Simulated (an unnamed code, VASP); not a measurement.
## ZnS in two plane-wave programs

Wanted: the spread between two codes on one cell, functional and k mesh. The two relaxations start from unlike cells of this crystal (the structure described is the unnamed code's start), so only their ends are compared.

Main program and level: unnamed code; plane waves, with VASP 6.6.1 beside it; PBE.

## (1) Starting point

Symmetry: P6_3mc, No. 186, hexagonal system. The conventional cell has a = 3.808 Å, b = 3.808 Å, c = 18.679 Å, α = 90.00°, β = 90.00°, γ = 120.00°. Zn has 4 S at 2.33 Å nearest. Nearest to Zn lie 4 S at 2.33 to 2.34 Å. Nearest to S lie 4 Zn at 2.33 Å. Nearest to S lie 4 Zn at 2.33 to 2.34 Å. Farther neighbours and most contacts between anions are not listed.

Structure file:

```xyz
12
Lattice="3.8080 0.0000 0.0000 -1.9040 3.2978 0.0000 0.0000 0.0000 18.6787" Properties=species:S:1:pos:R:3 pbc="T T T"
Zn    0.0000    2.1985   15.5643
Zn    1.9040    1.0993    6.2250
Zn    1.9040    1.0993   12.4562
Zn    0.0000    2.1985    3.1168
Zn    0.0000    0.0000    9.3383
Zn    0.0000    0.0000   18.6776
S     0.0000    2.1985   17.8964
S     1.9040    1.0993    8.5570
S     1.9040    1.0993   14.7881
S     0.0000    2.1985    5.4487
S     0.0000    0.0000   11.6762
S     0.0000    0.0000    2.3368
```

## (2) VASP: relaxation of cell and atoms, PBE

The relaxed volume is the usual yardstick between codes: in a stiff, nearly cubic crystal its relative difference is about their pressure difference at one cell divided by the bulk modulus.

Lines of VASP's logs that name or quote its potential files are left out.

INCAR

```
SYSTEM = ZnS
PREC = Accurate
ENCUT = 500
EDIFF = 1E-07
NELM = 120
ISMEAR = 0
SIGMA = 0.02
LREAL = .FALSE.
ALGO = Normal
GGA = PE
NBANDS = 66
LORBIT = 11
LWAVE = .FALSE.
LCHARG = .FALSE.
ISIF = 3
IBRION = 2
NSW = 80
EDIFFG = -0.005
LASPH = .TRUE.
GGA_COMPAT = .FALSE.
NELMIN = 4
EFERMI = MIDGAP
KPAR = 2
```

POSCAR

```
ZnS
1.0
    3.8492572221      0.0000000000      0.0000000000
   -1.9246286110      3.3335547170      0.0000000000
    0.0000000000      0.0000000000     18.8845851408
Zn S
6 6
Direct
    0.3333333334      0.6666666668      0.8332674175
    0.6666666668      0.3333333334      0.3332674175
    0.6666666668      0.3333333334      0.6667896352
    0.3333333334      0.6666666668      0.1667896352
    0.0000000001      0.0000000001      0.5000207353
    0.0000000001      0.0000000001      0.0000207353
    0.3333333334      0.6666666668      0.9581439385
    0.6666666668      0.3333333334      0.4581439385
    0.6666666668      0.3333333334      0.7916504229
    0.3333333334      0.6666666668      0.2916504229
    0.0000000001      0.0000000001      0.6251288410
    0.0000000001      0.0000000001      0.1251288410
```

KPOINTS

```
Automatic mesh
0
Gamma
9 9 2
0 0 0
```

Potentials, in the order of the species: Zn and S (PBE family, release 64).

The run is started by

```bash
$ mpirun -np 2 vasp_std
```

Numbers of over 12 decimals in the logs are rounded to 6 here.

The log of the run:

```text
[banner, memory and clock lines left out]
running    2 mpi-ranks, on    1 nodes
 distrk:  each k-point on    1 cores,    2 groups
 distr:  one band on    1 cores,    1 groups

 POSCAR found type information on POSCAR ZnS
 POSCAR found :  2 types and      12 ions
 LDA part: xc-table for (Slater+PW92), standard interpolation
 POSCAR, INCAR and KPOINTS ok, starting setup
 FFT: planning ... GRIDC
 FFT: planning ... GRID_SOFT
 FFT: planning ... GRID
 WAVECAR not read
 entering main loop
       N       E                     dE             d eps       ncg     rms          rms(c)
DAV:   1     0.937528808785E+03    0.93753E+03   -0.47737E+04  3168   0.191E+03
DAV:   2     0.105122429096E+03   -0.83241E+03   -0.80016E+03  3176   0.460E+02
DAV:   3    -0.349823492407E+02   -0.14010E+03   -0.13707E+03  3514   0.168E+02
DAV:   4    -0.434955044611E+02   -0.85132E+01   -0.84620E+01  3728   0.417E+01
DAV:   5    -0.436622172037E+02   -0.16671E+00   -0.16653E+00  3808   0.593E+00    0.163E+01
DAV:   6    -0.410163590138E+02    0.26459E+01   -0.54508E+00  4726   0.427E+01    0.126E+01
DAV:   7    -0.412767798746E+02   -0.26042E+00   -0.81788E+00  3720   0.919E+00    0.461E+00
DAV:   8    -0.411091187838E+02    0.16766E+00   -0.63384E-01  4026   0.593E+00    0.151E+00
DAV:   9    -0.411029784163E+02    0.61404E-02   -0.17376E-01  4152   0.320E+00    0.509E-01
DAV:  10    -0.411030853838E+02   -0.10697E-03   -0.74776E-03  3716   0.105E+00    0.328E-01
DAV:  11    -0.411034632536E+02   -0.37787E-03   -0.13623E-03  4232   0.344E-01    0.219E-01
DAV:  12    -0.411039841670E+02   -0.52091E-03   -0.97593E-04  3436   0.325E-01    0.130E-01
DAV:  13    -0.411039167565E+02    0.67411E-04   -0.22679E-04  4200   0.183E-01    0.275E-02
DAV:  14    -0.411039252545E+02   -0.84980E-05   -0.67122E-05  3588   0.519E-02    0.113E-02
DAV:  15    -0.411039293317E+02   -0.40772E-05   -0.16296E-05  3608   0.427E-02    0.558E-03
DAV:  16    -0.411039290940E+02    0.23777E-06   -0.18314E-06  3778   0.209E-02    0.415E-03
DAV:  17    -0.411039291741E+02   -0.80165E-07   -0.71975E-07  3856   0.854E-03
   1 F= -.41103929E+02 E0= -.41103929E+02  d E =-.411039E+02
 curvature:   0.00 expect dE= 0.000E+00 dE for cont linesearch  0.000E+00
 trial: gam= 0.00000 g(F)=  0.680E-06 g(S)=  0.708E-04 ort = 0.000E+00 (trialstep = 0.100E+01)
 search vector abs. value=  0.715E-04
 bond charge predicted
       N       E                     dE             d eps       ncg     rms          rms(c)
DAV:   1    -0.411049109600E+02   -0.98187E-03   -0.13782E-02  3882   0.126E+00    0.231E-01
DAV:   2    -0.411040939763E+02    0.81698E-03   -0.32749E-03  3798   0.801E-01    0.870E-02
DAV:   3    -0.411039975332E+02    0.96443E-04   -0.12302E-04  3356   0.457E-02    0.440E-02
DAV:   4    -0.411039671059E+02    0.30427E-04   -0.15227E-05  3444   0.194E-02    0.230E-02
DAV:   5    -0.411039594728E+02    0.76330E-05   -0.32637E-06  4332   0.348E-02    0.267E-03
DAV:   6    -0.411039595292E+02   -0.56401E-07   -0.37476E-06  3626   0.202E-02    0.229E-03
DAV:   7    -0.411039596868E+02   -0.15760E-06   -0.35951E-07  2576   0.541E-03    0.212E-03
DAV:   8    -0.411039600816E+02   -0.39480E-06   -0.24769E-07  2104   0.463E-03    0.927E-04
DAV:   9    -0.411039599823E+02    0.99355E-07   -0.36660E-08  1680   0.259E-03
   2 F= -.41103960E+02 E0= -.41103960E+02  d E =-.308081E-04
 trial-energy change:   -0.000031  1 .order   -0.000028   -0.000072    0.000016
 step:   0.8459(harm=  0.8197)  dis= 0.00007  next Energy=   -41.103961 (dE=-0.320E-04)
 reached required accuracy - stopping structural energy minimisation
```

Hardware: 2 MPI ranks of AMD EPYC 9R45 (Zen 5), shared host.

OUTCAR, selected parts (step 2):

```text
ion  position               nearest neighbor table
   1  0.333  0.667  0.833-   9 2.36   9 2.36   9 2.36   7 2.36
   2  0.667  0.333  0.333-  10 2.36  10 2.36  10 2.36   8 2.36
   3  0.667  0.333  0.667-  11 2.36  11 2.36  11 2.36   9 2.36
   4  0.333  0.667  0.167-  12 2.36  12 2.36  12 2.36  10 2.36
   5  0.000  0.000  0.500-   8 2.36   8 2.36   8 2.36  11 2.36
   6  0.000  0.000  0.000-   7 2.36   7 2.36   7 2.36  12 2.36
   7  0.333  0.667  0.958-   1 2.36   6 2.36   6 2.36   6 2.36
   8  0.667  0.333  0.458-   2 2.36   5 2.36   5 2.36   5 2.36
   9  0.667  0.333  0.792-   1 2.36   1 2.36   1 2.36   3 2.36
  10  0.333  0.667  0.292-   2 2.36   2 2.36   2 2.36   4 2.36
  11  0.000  0.000  0.625-   3 2.36   3 2.36   3 2.36   5 2.36
  12  0.000  0.000  0.125-   4 2.36   4 2.36   4 2.36   6 2.36

  LATTYP: Found a hexagonal cell.
 ALAT       =     3.8492572221
 C/A-ratio  =     4.9060335673

 Subroutine GETGRP returns: Found 12 space group operations
 (whereof  6 operations were pure point group operations)

The static configuration has the point symmetry C_3v.
 The point group associated with its full space group is C_6v.

 Found     24 irreducible k-points:

   k-points           NKPTS =     24   k-points in BZ     NKDIM =     24   number of bands    NBANDS=     66

   dimension x,y,z NGX =    28 NGY =   28 NGZ =  140
   dimension x,y,z NGXF=    56 NGYF=   56 NGZF=  280

   ENCUT  =  500.0 eV  36.75 Ry    6.06 a.u.   7.02  7.02 34.43*2*pi/ulx,y,z

   NELECT =     108.0000    total number of electrons

 k-points in reciprocal lattice and weights: Automatic mesh
   0.00000000  0.00000000  0.00000000       0.006
   0.11111111  0.00000000  0.00000000       0.037
   0.22222222 -0.00000000  0.00000000       0.037
   0.33333333  0.00000000  0.00000000       0.037
   0.44444444 -0.00000000  0.00000000       0.037
   0.11111111  0.11111111  0.00000000       0.037
   0.22222222  0.11111111  0.00000000       0.074
   0.33333333  0.11111111  0.00000000       0.074
   0.44444444  0.11111111  0.00000000       0.037
[...]
0.33333333  0.22222222  0.50000000       0.074
   0.33333333  0.33333333  0.50000000       0.012

 average (electrostatic) potential at core
       1 -36.4282       2 -36.4282       3 -36.4166       4 -36.4166       5 -36.4267
       6 -36.4267       7 -88.7508       8 -88.7508       9 -88.7518      10 -88.7518
      11 -88.7356      12 -88.7356

 E-fermi :   2.9045

 k-point     1 :       0.0000    0.0000    0.0000
  band No.  band energies     occupation
    ...
     50       1.6617      2.00000
     51       1.6617      2.00000
     52       1.8643      2.00000
     53       1.8894      2.00000
     54       1.8894      2.00000
     55       3.9196      0.00000
     56       5.0006      0.00000
     57       5.0825      0.00000
     58       5.1335      0.00000
     59       5.1685      0.00000
    ...

 k-point     2 :       0.1111    0.0000    0.0000
  band No.  band energies     occupation
    ...
     50       1.3328      2.00000
     51       1.5289      2.00000
     52       1.5374      2.00000
     53       1.7659      2.00000
     54       1.7917      2.00000
     55       4.5888      0.00000
     56       5.4627      0.00000
     57       5.5814      0.00000
     58       5.6487      0.00000
     59       5.7180      0.00000
    ...

 k-point     3 :       0.2222   -0.0000    0.0000
  band No.  band energies     occupation
    ...
     50       0.9288      2.00000
     51       1.2290      2.00000
     52       1.2349      2.00000
     53       1.4928      2.00000
     54       1.5384      2.00000
     55       5.3379      0.00000
     56       5.8263      0.00000
     57       6.1028      0.00000
     58       6.1987      0.00000
     59       6.2453      0.00000
    ...

  Total       -0.0171154     -0.0171154     -0.0173858     -0.0000000      0.0000000      0.0000000
  in kB       -0.1130589     -0.1130589     -0.1148453     -0.0000000      0.0000000      0.0000000
  external PRESSURE =      -0.1136544 kB  Pullay stress =       0.0000000 kB

  energy-cutoff  :      500.00
  volume of cell :      242.55
      direct lattice vectors                 reciprocal lattice vectors
     3.850481817  0.000000000  0.000000000     0.259707758  0.149942336  0.000000000
    -1.925240908  3.334615247  0.000000000    -0.000000000  0.299884672  0.000000000
     0.000000000  0.000000000 18.890002832     0.000000000  0.000000000  0.052938055

 POSITION                                       TOTAL-FORCE (eV/Angst)
 -----------------------------------------------------------------------------------
      0.00000      2.22308     15.74040        -0.000000      0.000000     -0.000206
      1.92524      1.11154      6.29540         0.000000     -0.000000     -0.000206
      1.92524      1.11154     12.59574         0.000000      0.000000      0.000283
      0.00000      2.22308      3.15074         0.000000     -0.000000      0.000283
      0.00000      0.00000      9.44540         0.000000     -0.000000     -0.000143
      0.00000      0.00000      0.00039        -0.000000      0.000000     -0.000143
      0.00000      2.22308     18.09940         0.000000      0.000000      0.000475
      1.92524      1.11154      8.65440         0.000000     -0.000000      0.000475
      1.92524      1.11154     14.95422         0.000000     -0.000000     -0.000264
      0.00000      2.22308      5.50922         0.000000      0.000000     -0.000264
      0.00000      0.00000     11.80863        -0.000000     -0.000000     -0.000144
      0.00000      0.00000      2.36363         0.000000      0.000000     -0.000144
 -----------------------------------------------------------------------------------
    total drift:                               -0.000002     -0.000003     -0.000557

  FREE ENERGIE OF THE ION-ELECTRON SYSTEM (eV)
  ---------------------------------------------------
  free  energy   TOTEN  =       -41.1039599823 eV

  energy  without entropy=      -41.1039599823  energy(sigma->0) =      -41.10395998

 reached required accuracy - stopping structural energy minimisation

 total charge
# of ion       s       p       d       tot
------------------------------------------
    1        0.513   0.456   9.797  10.767
    2        0.513   0.456   9.797  10.767
    3        0.512   0.456   9.798  10.766
    4        0.512   0.456   9.798  10.766
    5        0.512   0.454   9.797  10.764
    6        0.512   0.454   9.797  10.764
    7        1.316   2.426   0.000   3.741
    8        1.316   2.426   0.000   3.741
    9        1.316   2.426   0.000   3.741
   10        1.316   2.426   0.000   3.741
   11        1.316   2.426   0.000   3.742
   12        1.316   2.426   0.000   3.742
--------------------------------------------------
tot         10.971  17.287  58.785  87.043

[... 3 further parts left out ...]
```

The run keeps the 12 symmetry operations of its start, so it cannot find a distortion of lower symmetry.

(Part 1 of 2 ends here.)

[Lines on the potential files, build, host, timing and source positions are cut from VASP's logs without a mark.]

[Logs are printed without paths, hosts, clocks, repeated set-up lines and the standing remarks that a program may print on its own settings, such as how far it seeks lower states.]

[Hosts, paths, dates, database ids (printed as entryN), source tags and the programs' standing remarks are cut or masked in the printed files.]

[VASP runs that did not converge can be left out without a line of their own.]
